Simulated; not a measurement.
# Calculated 2H nuclear quadrupole resonance for SrH₄O₃

Cell: a Materials Project structure (computed, not necessarily an observed phase).

Space group P2_1 (No. 4); a = 3.6947, b = 6.8435, c = 6.2097 Å, β = 90.18°.

| site | Wyckoff | site symmetry | x | y | z |
| --- | --- | --- | --- | --- | --- |
| Sr | 2a | 1 | 0.9925 | 0.7542 | 0.3780 |
| H3 | 2a | 1 | 0.7857 | 0.8206 | 0.8813 |
| H4 | 2a | 1 | 0.2052 | 0.8326 | 0.8871 |
| H7 | 2a | 1 | 0.4489 | 0.6035 | 0.0533 |
| H9 | 2a | 1 | 0.5022 | 0.5926 | 0.7092 |
| O11 | 2a | 1 | 0.9926 | 0.8746 | 0.7932 |
| O13 | 2a | 1 | 0.4868 | 0.7436 | 0.0691 |
| O15 | 2a | 1 | 0.4987 | 0.5379 | 0.5637 |

One atom of each set is listed.

All values are calculated (DFT, r2SCAN, plane waves and PAW, scalar-relativistic, 500 eV cutoff, Γ-centred 7×4×4 k-points, Fermi–Dirac smearing 0.02 eV), not measured.

2H: I = 1, Q = 2.858 mb (year-2017 value). Static lattice, zero field.

(1) Predict the zero-field 2H lines of each site.

Results:

(1) For I = 1 the lines are ν± = (3/4)|C_Q|(1 ± η/3) and ν₀ = |C_Q|η/2.

```
site  atoms  V_zz (10²¹ V/m²)  C_Q (MHz)     η  line frequencies (MHz)
  H3      2              2.44      0.169  0.12    0.0101, 0.122, 0.132
  H4      2              2.26      0.156  0.14    0.0108, 0.112, 0.122
  H7      2              4.22      0.292  0.02   0.00303, 0.217, 0.220
  H9      2              4.12      0.285  0.01   0.00080, 0.213, 0.214
```

At H3, H4, H7 and H9 V_zz points along its bond to O (within 5°) in each case.

The largest force is 0.6 eV/Å, so the atoms aren't at the calculated equilibrium and relaxing them would move these values. The lattice is static: at room temperature water may turn and average the couplings of its hydrogen.

The run behind this (16 atoms in its input) needed 98 s of wall time on one thread of Arm Neoverse V2. Launch command: `dft run input.yaml --threads 1 --pin off --max-ram 2560MiB --backend cpu --events-out ev --progress --plain --runs-dir out`. The host was shared with other jobs. The program was a development build.
